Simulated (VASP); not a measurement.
# Cu3SbS4 (I-42m) in VASP: further runs

Aim: see how the results for Cu3SbS4 move with the level of theory and the settings. Levels: LDA, PBE, PBEsol, RPBE. Tasks: relaxation of cell and atoms.

Program: VASP 6.6.1. These are calculated values, not measurements. Logs are shortened: lines on timing, memory, paths and dates and some standing lists are left out, and cuts for length are marked.

## Step 1: The structure

Symmetry: I-42m, No. 121, tetragonal system. Conventional cell: a = 5.391 Å, b = 5.391 Å, c = 10.763 Å, α = 90.00°, β = 90.00°, γ = 90.00°. Sb (site symmetry -42m) is surrounded by 4 S at 2.38 Å. Cu (site symmetry -42m) has 4 S at 2.33 Å as nearest neighbours. Cu (site symmetry -4) is surrounded by 4 S at 2.31 Å. Around S (site symmetry m) lie 3 Cu at 2.31 to 2.33 Å and 1 Sb at 2.38 Å.

## Step 2: Relaxation of cell and atoms, LDA

File INCAR:

```
PREC = Accurate
ENCUT = 600
EDIFF = 1E-6
ISMEAR = -1
SIGMA = 0.05
LREAL = F
LASPH = T
NELM = 60
ALGO = Normal
ISIF = 3
LWAVE = F
LCHARG = F
GGA = CA
IBRION = 2
NSW = 60
EDIFFG = -0.005
```

File KPOINTS:

```
Automatic mesh
0
Gamma
  5 5 5
```

File POSCAR:

```
Cu3SbS4
1.0
   -2.6955500000      2.6955500000      5.3816500000
    2.6955500000     -2.6955500000      5.3816500000
    2.6955500000      2.6955500000     -5.3816500000
Sb Cu S
1 3 4
Direct
    0.0000000000      0.0000000000      0.0000000000
    0.5000000000      0.5000000000      0.0000000000
    0.7500000000      0.2500000000      0.5000000000
    0.2500000000      0.7500000000      0.5000000000
    0.8746900000      0.3831500000      0.0000000000
    0.1253100000      0.1253100000      0.5084600000
    0.3831500000      0.8746900000      0.0000000000
    0.6168500000      0.6168500000      0.4915400000
```

Potentials or basis: VASP PAW LDA potentials, release 64 (Sb, Cu, S).

Run with:

```
$ cat potpaw_LDA.64/Sb/POTCAR potpaw_LDA.64/Cu/POTCAR potpaw_LDA.64/S/POTCAR > POTCAR
$ mpirun -np 1 vasp_std > vasp.out
```

OUTCAR:

```text
PREC = Accurate
   ENCUT = 600
   EDIFF = 1E-6
   ISMEAR = -1
   LREAL = F
   LASPH = T
   NELM = 60
   ISIF = 3
   GGA = CA
   IBRION = 2
   NSW = 60
   EDIFFG = -0.005

 ion  position               nearest neighbor table
   1  0.000  0.000  0.000-   5 2.38   7 2.38   8 2.38   6 2.38
   2  0.500  0.500  0.000-   5 2.33   6 2.33   7 2.33   8 2.33
   3  0.750  0.250  0.500-   5 2.31   6 2.31   8 2.31   7 2.31
   4  0.250  0.750  0.500-   6 2.31   7 2.31   8 2.31   5 2.31
   5  0.875  0.383  0.000-   4 2.31   3 2.31   2 2.33   1 2.38
   6  0.125  0.125  0.508-   3 2.31   4 2.31   2 2.33   1 2.38
   7  0.383  0.875  0.000-   3 2.31   4 2.31   2 2.33   1 2.38
   8  0.617  0.617  0.492-   3 2.31   4 2.31   2 2.33   1 2.38

  LATTYP: Found a body centered tetragonal cell.
 ALAT       =     5.3911000000
 C/A-ratio  =     1.9964942220

  Lattice vectors:

 A1 = (  -2.6955500000,   2.6955500000,   5.3816500000)
 A2 = (   2.6955500000,  -2.6955500000,   5.3816500000)
 A3 = (   2.6955500000,   2.6955500000,  -5.3816500000)

Analysis of symmetry for initial positions (statically):
=====================================================================
 Subroutine PRICEL returns:
 Original cell was already a primitive cell.

 Routine SETGRP: Setting up the symmetry group for a
 body centered tetragonal supercell.

 Subroutine GETGRP returns: Found  8 space group operations
 (whereof  8 operations were pure point group operations)
 out of a pool of 16 trial point group operations.

The static configuration has the point symmetry D_2d.

Analysis of symmetry for dynamics (positions and initial velocities):
=====================================================================
 Subroutine PRICEL returns:
 Original cell was already a primitive cell.

 Routine SETGRP: Setting up the symmetry group for a
 body centered tetragonal supercell.

 Subroutine GETGRP returns: Found  8 space group operations
 (whereof  8 operations were pure point group operations)
 out of a pool of 16 trial point group operations.

The dynamic configuration has the point symmetry D_2d.

 Subroutine INISYM returns: Found  8 space group operations
 (whereof  8 operations are pure point group operations),
 and found     1 'primitive' translations

----------------------------------------------------------------------------------------

                                     Primitive cell

  volume of cell :     156.4121

  direct lattice vectors                    reciprocal lattice vectors
    -2.695550000  2.695550000  5.381650000     0.000000000  0.185490902  0.092908309
     2.695550000 -2.695550000  5.381650000     0.185490902  0.000000000  0.092908309
     2.695550000  2.695550000 -5.381650000     0.185490902  0.185490902  0.000000000

  length of vectors
     6.595008440  6.595008440  6.595008440     0.207458016  0.207458016  0.262323749

  position of ions in fractional coordinates (direct lattice)
     0.000000000  0.000000000  0.000000000
     0.500000000  0.500000000  0.000000000
     0.750000000  0.250000000  0.500000000
     0.250000000  0.750000000  0.500000000
     0.874690000  0.383150000  0.000000000
     0.125310000  0.125310000  0.508460000
     0.383150000  0.874690000  0.000000000
     0.616850000  0.616850000  0.491540000

  ion indices of the primitive-cell ions
   primitive index   ion index
                 1           1
                 2           2
                 3           3
                 4           4
                 5           5
                 6           6
                 7           7
                 8           8

----------------------------------------------------------------------------------------

 KPOINTS: Automatic mesh

Automatic generation of k-mesh.
 Grid dimensions read from file:
 generate k-points for:    5    5    5

 Generating k-lattice:

  Cartesian coordinates                     Fractional coordinates (reciprocal lattice)
     0.000000000  0.037098180  0.018581662     0.200000000  0.000000000 -0.000000000
     0.037098180  0.000000000  0.018581662     0.000000000  0.200000000 -0.000000000
     0.037098180  0.037098180  0.000000000     0.000000000  0.000000000  0.200000000

  Length of vectors
     0.041491603  0.041491603  0.052464750

  Shift w.r.t. Gamma in fractional coordinates (k-lattice)
     0.000000000  0.000000000  0.000000000

 Subroutine IBZKPT returns following result:
 ===========================================

 Found     18 irreducible k-points:

 Following reciprocal coordinates:
            Coordinates               Weight
  0.000000  0.000000  0.000000      1.000000
  0.200000  0.000000  0.000000      8.000000
  0.400000  0.000000  0.000000      8.000000
  0.200000  0.200000  0.000000      8.000000
  0.400000  0.200000  0.000000     16.000000
 -0.400000  0.200000  0.000000     16.000000
[... 10 lines left out ...]
 -0.400000  0.400000  0.400000      4.000000
 -0.400000 -0.400000  0.400000      2.000000
   k-points           NKPTS =     18   k-points in BZ     NKDIM =     18   number of bands    NBANDS=     37
   number of dos      NEDOS =    301   number of ions     NIONS =      8
   total plane-waves  NPLWV = 157464
   dimension x,y,z NGX =    54 NGY =   54 NGZ =   54
   dimension x,y,z NGXF=   108 NGYF=  108 NGZF=  108
   ions per type =               1   3   4
   NGX,Y,Z   is equivalent  to a cutoff of  13.61, 13.61, 13.61 a.u.
   NGXF,Y,Z  is equivalent  to a cutoff of  27.22, 27.22, 27.22 a.u.
 SYSTEM =  unknown system
   PREC   = accura    normal or accurate (medium, high low for compatibility)
   ISTART =      0    job   : 0-new  1-cont  2-samecut
   ICHARG =      2    charge: 1-file 2-atom 10-const
   ISPIN  =      1    spin polarized calculation?
   LNONCOLLINEAR =      F non collinear calculations
   LSORBIT =      F    spin-orbit coupling
   LASPH  =      T    aspherical Exc in radial PAW
   ENCUT  =  600.0 eV  44.10 Ry    6.64 a.u.  13.17 13.17 13.17*2*pi/ulx,y,z
   NELM   =     60;   NELMIN=  2; NELMDL= -5     # of ELM steps
   EDIFF  = 0.1E-05   stopping-criterion for ELM
   LREAL  =      F    real-space projection
   EDIFFG = -.5E-02   stopping-criterion for IOM
   NSW    =     60    number of steps for IOM
   IBRION =      2    ionic relax: 0-MD 1-quasi-New 2-CG
   NFREE  =      1    steps in history (QN), initial steepest desc. (CG)
   ISIF   =      3    stress and relaxation
   ISYM   =      2    0-nonsym 1-usesym 2-fastsym
   POTIM  = 0.5000    time-step for ionic-motion
   TEBEG  =    0.0;   TEEND  =   0.0 temperature during run
   PSTRESS=    0.0 pullay stress
   NELECT =      62.0000    total number of electrons
   NUPDOWN=      -1.0000    fix difference up-down
   EMIN   =  10.00;   EMAX   =-10.00  energy-range for DOS
   EFERMI =   0.00;   METHOD = LEGACY
   ISMEAR =    -1;   SIGMA  =   0.05  broadening in eV -4-tet -1-fermi 0-gaus
   EFERMI_NEDOS =   21; number of points for ismear=-14 and -15
   IALGO  =     38    algorithm
   IMIX   =      4    mixing-type and parameters
     AMIX     =   0.40;   BMIX     =  1.00
     AMIX_MAG =   1.60;   BMIX_MAG =  1.00
  volume/ion in A,a.u.               =      19.55       131.94
  Fermi-wavevector in a.u.,A,eV,Ry     =   1.202584  2.272554 19.676849  1.446208
  Thomas-Fermi vector in A             =   2.338361
   LORBIT       =      0    0 simple, 1 ext, 2 COOP (PROOUT), +10 PAW based schemes
   GGA     = CA    functional components
   LHFCALC =     F    Hartree Fock is set to
   AEXX    =    0.0000 exact exchange contribution
   IVDW    =     0    specifies the selected vdW correction
   LEPSILON=     F    determine dielectric tensor
   LRPA    =     F    only Hartree local field effects (RPA)
 conjugate gradient relaxation of ions
 non-spin polarized calculation
  energy-cutoff  :      600.00
  volume of cell :      156.41
 maximum number of plane-waves:      5240
 NGX is ok and might be reduce to    54
   NGX = 27   NGY = 27   NGZ = 27

--------------------------------------- Ionic step        1  -------------------------------------------

 number of electron      62.0000004 magnetization

 Free energy of the ion-electron system (eV)
  ---------------------------------------------------
  ext. energy  EPLUGINS =         0.00000000
  ---------------------------------------------------
  free energy    TOTEN  =       -39.50889037 eV

  energy without entropy =      -39.50511953  energy(sigma->0) =      -39.50700495

------------------------ aborting loop because EDIFF is reached ----------------------------------------

  FORCE on cell =-STRESS in cart. coord.  units (eV):
  Direction    XX          YY          ZZ          XY          YZ          ZX
  --------------------------------------------------------------------------------------
  -------------------------------------------------------------------------------------
  Total       -3.7226844     -3.7226844     -3.6134552      0.0000000      0.0000000      0.0000000
  in kB      -38.1326141    -38.1326141    -37.0137456      0.0000000      0.0000000      0.0000000
  external PRESSURE =     -37.7596579 kB  Pullay stress =       0.0000000 kB
[... 107 lines left out ...]
  FREE ENERGIE OF THE ION-ELECTRON SYSTEM (eV)
  ---------------------------------------------------
  free  energy   TOTEN  =       -39.7376920869 eV

  energy  without entropy=      -39.7321921557  energy(sigma->0) =      -39.73494212

[... ionic steps 4 to 44 ...]

--------------------------------------- Ionic step       45  -------------------------------------------

 number of electron      62.0000007 magnetization

------------------------ aborting loop because EDIFF is reached ----------------------------------------

  FORCE on cell =-STRESS in cart. coord.  units (eV):
  Direction    XX          YY          ZZ          XY          YZ          ZX
  --------------------------------------------------------------------------------------
  -------------------------------------------------------------------------------------
  Total       -0.0027022     -0.0027022     -0.0118289      0.0000000      0.0000000      0.0000000
  in kB       -0.0293578     -0.0293578     -0.1285157      0.0000000      0.0000000      0.0000000
  external PRESSURE =      -0.0624104 kB  Pullay stress =       0.0000000 kB
[... 69 lines left out ...]
  energy  without entropy=      -39.8083978305  energy(sigma->0) =      -39.81698604

--------------------------------------- Ionic step       47  -------------------------------------------

 number of electron      62.0000007 magnetization

 Free energy of the ion-electron system (eV)
  ---------------------------------------------------
  ext. energy  EPLUGINS =         0.00000000
  ---------------------------------------------------
  free energy    TOTEN  =       -39.82558364 eV

  energy without entropy =      -39.80837965  energy(sigma->0) =      -39.81698165

 E-fermi :   5.9250     XC(G=0): -10.5043

 val. band max:        5.9021504942   @ k =   0.2000   0.0000   0.0000
 cond. band min:       5.9339757927   @ k =  -0.4000   0.4000   0.0000
 fundamental gap:      0.0318252985
 Fermi energy:         5.9250474552

 k-point     1 :       0.0000    0.0000    0.0000
  band No.  band energies     occupation
      1      -9.2622      2.00000
      2      -7.3427      2.00000
      3      -7.3221      2.00000
      4      -7.3221      2.00000
      5      -3.8519      2.00000
      6      -0.2705      2.00000
[... 744 lines left out ...]
  FREE ENERGIE OF THE ION-ELECTRON SYSTEM (eV)
  ---------------------------------------------------
  free  energy   TOTEN  =       -39.8255836359 eV

  energy  without entropy=      -39.8083796544  energy(sigma->0) =      -39.81698165

 reached required accuracy - stopping structural energy minimisation
```

Run time: 43 min. Hardware: 1 thread of AMD EPYC 9R45 (Zen 5), shared host; peak memory 0.36 GiB.

Results:

| Item | Value |
| --- | --- |
| Free energy | -39.8256 eV |
| Relaxed volume | 18.43 Å³/atom |
| Relaxed cell | a = 6.464 Å, b = 6.464 Å, c = 6.464 Å, α = 131.71°, β = 131.71°, γ = 70.68° |
| Space group after relaxing (to 0.05 Å) | I-42m (No. 121) |
| Energy gained by relaxing | 39.6 meV/atom |
| Ionic steps | 47 |
| Pressure after relaxing | 0.0 GPa |
| Largest force after relaxing | 0.004 eV/Å |
| Band gap on the k mesh | none (metal or under the smearing width) |

Forces in eV/Å, atoms in the order of the input:
```
Sb   0.000  0.000  0.000
Cu   0.000  0.000  0.000
Cu   0.000  0.000  0.000
Cu   0.000  0.000  0.000
S    0.002 -0.002  0.003
S    0.002  0.002 -0.003
S   -0.002  0.002  0.003
S   -0.002 -0.002 -0.003
```

The path:
```
step  energy change (eV)  largest force (eV/Å)  pressure (GPa)  volume (Å³)
   1              0.0000                0.9021           -3.78       156.41
   3             -0.2288                0.5932            2.36       144.60
   5             -0.3059                0.1894            0.75       146.62
   7             -0.3151                0.0960            0.01       147.38
   9             -0.3164                0.0317           -0.09       147.71
  11             -0.3166                0.0203           -0.07       147.38
  13             -0.3166                0.0183            0.11       147.37
  15             -0.3166                0.0149            0.01       147.49
  17             -0.3166                0.0132           -0.05       147.51
  19             -0.3166                0.0150           -0.05       147.50
  21             -0.3165                0.0079           -0.23       147.73
  23             -0.3166                0.0123           -0.08       147.59
  25             -0.3166                0.0136           -0.10       147.56
  27             -0.3167                0.0092           -0.04       147.48
  29             -0.3167                0.0046            0.05       147.39
  31             -0.3167                0.0075            0.07       147.46
  33             -0.3167                0.0089            0.00       147.48
  35             -0.3167                0.0098           -0.05       147.47
  37             -0.3167                0.0075            0.06       147.44
  39             -0.3167                0.0086            0.04       147.47
  41             -0.3167                0.0070            0.06       147.47
  43             -0.3167                0.0080            0.00       147.47
  45             -0.3167                0.0081           -0.01       147.47
  47             -0.3167                0.0040           -0.03       147.46
```

Final structure:
```xyz
8
Lattice="-2.6441 2.6441 5.2730 2.6441 -2.6441 5.2730 2.6441 2.6441 -5.2730" Properties=species:S:1:pos:R:3 pbc="T T T"
Sb    0.0000    0.0000    0.0000
Cu    0.0000    0.0000    5.2730
Cu    0.0000    2.6441    2.6365
Cu    2.6441    0.0000    2.6365
S    -1.2288    1.2288    6.6869
S     1.4154    1.4154   -1.4139
S     1.2288   -1.2288    6.6869
S     1.2288    1.2288    3.8591
```

Levels at points of the mesh, in eV from the Fermi level:
| k point | band 27 | band 28 | band 29 | band 30 | band 31 | band 32 | band 33 | band 34 | band 35 | band 36 |
| --- | --- | --- | --- | --- | --- | --- | --- | --- | --- | --- |
| (0.00, 0.00, 0.00) | -2.09 | -1.75 | -0.34 | 0.20 | 0.20 | 0.22 | 1.29 | 2.68 | 2.68 | 3.01 |

Caveat: the run has no spin polarisation. Zero-point motion and thermal expansion aren't in these numbers.

## Step 3: Relaxation of cell and atoms, PBE

INCAR, as its differences from that of step 2:

```diff
@@ -12,3 +12,3 @@
 LCHARG = F
-GGA = CA
+GGA = PE
 IBRION = 2
```

KPOINTS is that of step 2.

POSCAR is that of step 2.

Potentials or basis: VASP PAW PBE potentials, release 64 (Sb, Cu, S).

Run with:

```
$ cat potpaw_PBE.64/Sb/POTCAR potpaw_PBE.64/Cu/POTCAR potpaw_PBE.64/S/POTCAR > POTCAR
$ mpirun -np 1 vasp_std > vasp.out
```

Wall time 37 min (1 thread of AMD EPYC 9R45 (Zen 5), shared host); peak memory 0.48 GiB.

The run converged. Its results:

- Free energy: -33.6938 eV
- Relaxed volume: 20.04 Å³/atom
- Relaxed cell: a = 6.649 Å, b = 6.649 Å, c = 6.649 Å, α = 131.74°, β = 131.74°, γ = 70.64°
- Space group after relaxing (to 0.05 Å): I-42m (No. 121)
- Energy gained by relaxing: 18.7 meV/atom
- Ionic steps: 34
- Pressure after relaxing: 0.0 GPa
- Largest force after relaxing: 0.003 eV/Å
- Band gap on the k mesh: none (metal or under the smearing width)

Forces in eV/Å, atoms in the order of the input:
```
Sb   0.000  0.000  0.000
Cu   0.000  0.000  0.000
Cu   0.000  0.000  0.000
Cu   0.000  0.000  0.000
S    0.002 -0.002  0.001
S    0.002  0.002 -0.001
S   -0.002  0.002  0.001
S   -0.002 -0.002 -0.001
```

The path:
```
step  energy change (eV)  largest force (eV/Å)  pressure (GPa)  volume (Å³)
   1              0.0000                0.7875            2.40       156.41
   2             -0.1074                0.3110           -0.98       163.15
   3             -0.1075                0.3022           -0.93       163.31
   4             -0.1351                0.1937           -0.37       161.41
   5             -0.1455                0.1008            0.29       159.73
   6             -0.1460                0.0814            0.34       159.33
   7             -0.1458                0.0704            0.50       159.10
   8             -0.1459                0.0757            0.49       159.22
   9             -0.1490                0.0303            0.00       160.27
  10             -0.1490                0.0301           -0.02       160.27
  11             -0.1490                0.0302           -0.06       160.25
  12             -0.1482                0.0468            0.12       159.73
  13             -0.1490                0.0301            0.09       160.19
  14             -0.1490                0.0305            0.05       160.23
  15             -0.1492                0.0143            0.02       160.33
  16             -0.1492                0.0087           -0.06       160.39
  17             -0.1492                0.0098           -0.09       160.38
  18             -0.1492                0.0111           -0.08       160.35
  19             -0.1492                0.0122           -0.01       160.14
  20             -0.1492                0.0093            0.01       160.19
  21             -0.1492                0.0075            0.06       160.22
  22             -0.1492                0.0081           -0.06       160.29
  23             -0.1492                0.0072           -0.01       160.25
  24             -0.1492                0.0077            0.02       160.24
  25             -0.1492                0.0077           -0.08       160.25
  26             -0.1491                0.0057            0.26       159.95
  27             -0.1492                0.0067            0.00       160.16
  28             -0.1492                0.0070            0.03       160.15
  29             -0.1492                0.0067            0.06       160.16
  30             -0.1492                0.0042           -0.10       160.34
  31             -0.1492                0.0036            0.06       160.28
  32             -0.1492                0.0029            0.06       160.30
  33             -0.1492                0.0029            0.05       160.32
  34             -0.1492                0.0031            0.01       160.33
```

Final structure:
```cif
data_structure
_symmetry_space_group_name_H-M 'P 1'
_symmetry_Int_Tables_number 1
_cell_length_a 6.6489
_cell_length_b 6.6489
_cell_length_c 6.6489
_cell_angle_alpha 131.740
_cell_angle_beta 131.740
_cell_angle_gamma 70.641
_cell_volume 160.33
loop_
_atom_site_label
_atom_site_type_symbol
_atom_site_fract_x
_atom_site_fract_y
_atom_site_fract_z
_atom_site_occupancy
Sb1 Sb 0.00000 0.00000 0.00000 1
Cu1 Cu 0.50000 0.50000 0.00000 1
Cu2 Cu 0.75000 0.25000 0.50000 1
Cu3 Cu 0.25000 0.75000 0.50000 1
S1 S 0.86801 0.39740 0.00000 1
S2 S 0.13199 0.13199 0.52939 1
S3 S 0.39740 0.86801 0.00000 1
S4 S 0.60260 0.60260 0.47061 1
```

Levels at points of the mesh, in eV from the Fermi level:
```tsv
k point	band 29	band 30	band 31	band 32	band 33	band 34
(0.00, 0.00, 0.00)	-0.37	0.17	0.17	0.18	1.46	2.69
```

Caveat: the run has no spin polarisation. PBE usually gives volumes a little too large and moduli too small.

(Part 1 of 2 ends here.)
